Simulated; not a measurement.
**Sensitivity of the gradients in LuAsO₄ to the input**

Cell: a structure deposited in the COD.

```
Lu As O
1.0
    -3.47450    3.47450    3.11350
     3.47450   -3.47450    3.11350
     3.47450    3.47450   -3.11350
Lu As O
2 2 8
Cartesian
  0.0000 3.4745 1.5568
  0.0000 0.0000 0.0000
  0.0000 0.0000 3.1135
  3.4745 0.0000 1.5568
  0.0000 1.2738 2.0169
  2.2007 0.0000 0.4602
  3.4745 2.2007 -1.0966
  4.7483 0.0000 0.4602
  3.4745 -1.2738 2.6533
  2.2007 3.4745 1.0966
  3.4745 1.2738 2.6533
  1.2738 0.0000 4.2101
```

Atom numbers follow the list; atoms alike are taken as one site, whose name carries the number of the first.

Reference run. All values are calculated (DFT, PBE, plane waves and PAW, scalar-relativistic, 420 eV cutoff, Γ-centred 5×5×5 k-points, Fermi–Dirac smearing 0.02 eV), not measured.

(1) The input is changed as follows: `kpoints.mp_grid.shift`: not typed → [0.5, 0.5, 0.5]. What happens to V_zz (10²¹ V/m²) and η?

Results:

(1) 

| site | atom | V_zz reference | η reference | V_zz changed | η changed |
| --- | --- | --- | --- | --- | --- |
| Lu | 1 | 2.50 | 0.00 | 2.49 | 0.00 |
| As | 3 | -3.08 | 0.00 | -3.08 | 0.00 |
| O | 5 | 12.43 | 0.18 | 12.43 | 0.18 |

No V_zz moves by more than 0.01. SCF iterations: 8 and 7.

On the reference run: At this cell the PBE pressure is 7 GPa, so with PBE the cell would grow if it were relaxed. The largest force is 0.8 eV/Å, so the atoms aren't at the calculated equilibrium and relaxing them would move these values. Without spin–orbit coupling the gradients at and beside Lu can be off by some per cent, at some sites by more.

Of two timed runs behind this (inputs of 12 atoms), the shorter took 41 s of wall time and the longer 42 s, on one thread of Intel Xeon at 2.5 GHz (Skylake/Cascade Lake). Launch command: `dft run input.yaml --threads 1 --pin off --max-ram 3072MiB --backend cpu --events-out ev --progress --plain --runs-dir out`. The hosts were shared, so the times are rough. The program was a development build.
